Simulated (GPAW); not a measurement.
A calculation with GPAW 26.7.0 of GaAs (cli, Cartesian positions):

Contents of GaAs.xyz:

```xyz
2
Lattice="-2.4780500000 2.6317040000 1.4848330000 2.4780500000 -2.6317040000 1.4848330000 2.4780500000 2.6317040000 -1.4848330000" Properties=species:S:1:pos:R:3 pbc="T T T"
As     0.0000000000      0.0000000000      2.8283574131
Ga     0.0000000000      2.6317040000      0.3030930210
```

Potentials or basis: GPAW PAW data sets (gpaw-data 1.2.1), pw.

Launch:

```sh
$ OMP_NUM_THREADS=1 gpaw run GaAs.xyz -p 'mode=PW(600),xc=PBE,kpts={size:(10,10,10),gamma:True},occupations={name:fermi-dirac,width:0.05},nbands=11,convergence={density:1e-05,energy:1e-05},maxiter=150,txt=gpaw.txt' --properties efs -w gs.gpw
```

Measurements of this composition are mostly on another form, of space group No. 216.

Task: Write the same calculation in another form: ASE script, structure typed inline.

Result: As run:

The input run.py:

```python
from ase import Atoms
from ase.dft.bandgap import bandgap
from ase.io import write
from ase.units import GPa
from gpaw import GPAW, PW

atoms = Atoms(['As', 'Ga'],
              cell=[[-2.47805, 2.631704, 1.484833],
                    [2.47805, -2.631704, 1.484833],
                    [2.47805, 2.631704, -1.484833]],
              scaled_positions=[[0.952416, 0.952416, 0.0],
                                [0.602063, 0.102063, 0.5]],
              pbc=True)

calc = GPAW(mode=PW(600),
            xc='PBE',
            kpts={'size': (10, 10, 10), 'gamma': True},
            occupations={'name': 'fermi-dirac', 'width': 0.05},
            nbands=11,
            convergence={'density': 1e-05, 'energy': 1e-05},
            maxiter=150,
            txt='gpaw.txt')
atoms.calc = calc
energy = atoms.get_potential_energy()
forces = atoms.get_forces()
stress = atoms.get_stress()
calc.write('gs.gpw')
write('result.traj', atoms)
print(f'Energy: {energy:.6f} eV')
print('Forces (eV/A):')
print(forces.round(4))
print('Stress (GPa):', (stress / GPa).round(3))
print('Fermi level:', round(calc.get_fermi_level(), 4), 'eV')
print(f'Gap: {bandgap(calc)[0]:.4f} eV, direct: {bandgap(calc, direct=True)[0]:.4f} eV')
```

Potentials or basis: GPAW PAW data sets (gpaw-data 1.2.1), pw.

Command:

```sh
$ OMP_NUM_THREADS=1 python run.py
```

Both were run:

|  | cli, Cartesian positions | ASE script, structure typed inline |
| --- | --- | --- |
| Pressure | 0.0 GPa | 0.0 GPa |
| Largest force | 0.007 eV/Å | 0.007 eV/Å |
| Band gap on the k mesh | none (metal or under the smearing width) | none (metal or under the smearing width) |

Keys that steer only the numerical path or the files written may differ.

Cost: of two timed runs behind this (PBE single point; inputs of 2 atoms), the shorter took 42 s of wall time and the longer 43 s, on one thread of Arm Neoverse V2. The hosts were shared, so the times are rough.
